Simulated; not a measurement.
Density of states of CdCu₂GeSe₄ (I-42m, a = 5.730 Å, b = 5.730 Å, c = 11.023 Å, α = 90.00°, β = 90.00°, γ = 90.00°), in states per eV and primitive cell, averaged over bins of 0.5 eV. All numbers below come from an electronic-structure code, DFT PBEsol, scalar-relativistic, plane waves, PAW.

Plane waves to 420 eV, a k mesh through Γ of 10×10×10 on the computed 8-atom cell and Gaussian smearing (0.10 eV); no spin polarisation.

The cell is relaxed at this level. The states (both spins) are summed by tetrahedra on a 15×15×15 mesh at the self-consistent density. Energies are bin centres; the table starts no lower than −8 eV and ends at 6 eV, or lower where the solved bands end.

The gap is zero at this level, with almost no states at the Fermi level.

```
E − E_F (eV) total Se 4p Cu 3d Ge 4p Cu 4s
       -5.90   2.28   1.43   0.05   0.32   0.17
       -5.40   6.45   4.13   0.33   0.61   0.69
       -4.90   4.29   2.73   0.43   0.52   0.27
       -4.40   6.81   4.40   0.96   0.83   0.22
       -3.90  11.87   6.94   4.21   0.27   0.11
       -3.40   6.27   3.37   2.45   0.13   0.01
       -2.90   5.96   3.33   2.24   0.06   0.01
       -2.40  10.31   0.55   9.34   0.10   0.02
       -1.90  12.88   1.85  10.14   0.27   0.08
       -1.40   7.39   2.17   4.49   0.17   0.06
       -0.90   6.37   2.82   2.98   0.12   0.04
       -0.40   3.12   1.64   1.29   0.04   0.01
        0.10   0.08   0.04   0.01   0.00   0.00
        0.60   1.33   0.69   0.09   0.02   0.04
        1.10   2.61   1.47   0.21   0.04   0.05
        1.60   0.40   0.08   0.01   0.11   0.00
        2.10   3.93   0.86   0.07   1.11   0.11
        2.60   4.50   0.94   0.06   1.54   0.33
        3.10   4.16   0.98   0.05   1.37   0.29
        3.60   3.35   0.77   0.04   0.75   0.33
        4.10   4.06   0.72   0.03   0.47   0.59
        4.60   5.06   0.56   0.03   0.28   0.53
        5.10   5.73   0.61   0.03   0.34   0.47
        5.60   4.79   0.47   0.02   0.22   0.48
```

The columns after the total are the main Löwdin projections on the occupied valence shells of the potentials; 4 others are left out. The rest of the total lies in those, in shells that are empty in the free atom, which aren't projected, and between the atoms.

A ferromagnetic start lost its moments in a first run, so spin was left out; other magnetic orders weren't tried.

Cost: 1 run of about 14 core-minutes, on Intel Xeon Platinum 8259CL (Skylake/Cascade Lake) (shared hosts).